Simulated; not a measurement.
Input and command of a calculation (plane waves; scalar-relativistic PAW potentials unless the input names others):

```yaml
crystal:
  lattice:
    - [2.9942606217, 0.0, 0.0]
    - [-1.4971303109, 2.593105764, 0.0]
    - [0.0, 0.0, 3.9585752907]
  atoms:
    - { symbol: W, position: [0.6666666667, 0.3333333333, 0.5] }
    - { symbol: "N", position: [0.0, 0.0, 0.8164000023] }
    - { symbol: "N", position: [0.0, 0.0, 0.1835999977] }
basis:
  ecutwfc: "40 Ry/bohr"
kpoints:
  mp_grid: { grid: [12, 12, 8] }
hamiltonian:
  xc: pbe
scf:
  occupations: { method: gaussian, width: 0.02 }
  max_iter: 75
output:
  forces: true
  eigenvalues: true
  stress: true
```

```bash
dft run input.yaml --threads 1 --pin off --max-ram 2560MiB --backend cpu --events-out ev --progress --plain --runs-dir out
```

Problem. What is wrong with this input?

Solution. The program refuses it, because of a cutoff in the wrong unit (basis.ecutwfc: 420 → "40 Ry/bohr"). With the sound run's settings it is accepted.

Abridged log:
```
Error: YAML parse error: error: line 11 column 12: unknown unit factor `Ry/bohr`
  --> <input>:11:12
   |
 9 |     - { symbol: "N", position: [0.0, 0.0, 0.1835999977] }
10 | basis:
11 |   ecutwfc: "40 Ry/bohr"
   |            ^ unknown unit factor `Ry/bohr`
12 | kpoints:
13 |   mp_grid: { grid: [12, 12, 8] }
   |
```